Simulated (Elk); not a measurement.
An Elk run on YbZn with settings drawn from a wide range, so not all are converged; totals and levels move with the basis, and no second program has checked them. Method: Elk 11.2.3 with local patches, DFT, LDA (von Barth-Hedin), all-electron APW+lo, Dirac cores, scalar-relativistic bands. Elk's input is in atomic units.

Command: `OMP_NUM_THREADS=1 elk` The run took 76 s on 1 thread of Arm Neoverse V1, with other jobs on the host, peak memory 0.07 GiB.

```
tasks
  0
  110
  115
  195

xctype
  5

rgkmax
  7.5

gmaxvr
  12

lmaxapw
  8

lmaxo
  8

lmaxi
  4

nrmtscf
  2.5

nempty
  6

epspot
  1e-05

epsengy
  0.0001

maxscl
  100

swidth
  0.008

stype
  1

lradstp
  4

mixtype
  1

hmaxvr
  4

tforce
  .true.

lorbcnd
  .true.

sppath
  './'

avec
  6.90323343055 0.00000000000 0.00000000000
  0.00000000000 6.90323343055 0.00000000000
  0.00000000000 0.00000000000 6.90323343055

atoms
  2
  'Yb.in'
  1
  0.000000000000 0.000000000000 0.000000000000   0.000 0.000 0.000
  'Zn.in'
  1
  0.500000000000 0.500000000000 0.500000000000   0.000 0.000 0.000

ngridk
  5 5 5
```

Muffin-tin radii in the species files: Yb 2.80, Zn 2.40 bohr.

The cell comes from COD entry 1523386, which wasn't checked; take it as a given geometry. The listed cell was then made from it by scaling, straining or moving an atom.

Where the f shell is localised, expect the real compound to differ from this run without U.

No spin–orbit coupling, which matters for the heavy atoms here.

Question: What does the run give?

Answer: It converged; total energy -15862.3794 Ha, charge error 0.0000 e; sphere charges Yb1 68.32, Zn2 28.88 e; gap none; Yb1 core levels 1s 61112.6, 2s 10346.8, 2p1/2 9871.6, 2p3/2 8825.6, 3s 2329.6, 3p1/2 2119.6, 3p3/2 1897.7, 3d3/2 1539.2, 3d5/2 1490.7, 4s 455.6, 4p1/2 370.6, 4p3/2 320.1, 4d3/2 180.2, 4d5/2 171.0 eV below the Fermi level; 58 SCF iterations.
